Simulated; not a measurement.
Runs of the program on VS2. The structure is trigonal, space group P-3m1 (No. 164). The conventional cell has a = 3.270 Å, b = 3.270 Å, c = 5.933 Å, α = 90.00°, β = 90.00°, γ = 120.00°. V (site symmetry -3m) has 6 S at 2.36 Å as nearest neighbours. S (site symmetry 3m) has 3 V at 2.36 Å as nearest neighbours. The cell is a database's computed one.

```csv
task,level,cell,smearing,points for each segment of the path,gap on the mesh (eV),pressure (GPa),moment (μB),relaxed volume (Å³/atom),largest force (eV/Å)
band structure,BLYP,as given,fermi-dirac 0.05 eV,14,none,(a),0.67,-,0.40
relaxation of cell and atoms,revPBE,relaxed,fermi-dirac 0.05 eV,-,-,0.0,0.64,(b),-
relaxation of cell and atoms,BLYP,relaxed,fermi-dirac 0.05 eV,-,-,0.0,0.73,28.03,-
single point,PBE,as given,gaussian 0.012 eV,-,none,-0.7,0.74,-,0.16
```

Alike in all rows: potentials or basis built-in PAW; spin collinear, ferromagnetic start; k mesh 9 × 9 × 5; cutoff (eV) 420.

Question: Fill in the values left out.

Answer: (a) 4.7; (b) 24.23.

Caveats: the PAW data sets come from PBE, with cores solved anew for the run's functional, which leaves a small shift of forces and pressure (some runs); this functional lacks dispersion, which binds the layers, so the pressure and a relaxed spacing across them are unreliable (some runs); the volume moved by over 15 % (some runs); the plane-wave basis is chosen anew once the cell has moved, so the energies of steps on either side of that aren't comparable (some runs); this functional lacks dispersion, which binds the layers, so the pressure and a relaxed spacing across them are unreliable, and here the layers came unbound (some runs).

A gap of «none» marks a metal or a gap under the smearing width.

Wall time of the runs with 3 atoms in the input: PBE single point, 2.7 s; BLYP band structure, 5.6 s; revPBE cell relaxation, 44 s; BLYP cell relaxation, 71 s. They ran on 2 threads of Intel Xeon Platinum 8488C (Sapphire Rapids). Launch command: `dft run input.yaml --threads 2 --pin off --max-ram 5632MiB --backend cpu --events-out ev --progress --plain --runs-dir out`. The times give a sense of scale, and aren't a controlled comparison. The hosts were shared with other jobs. The program was a development build.
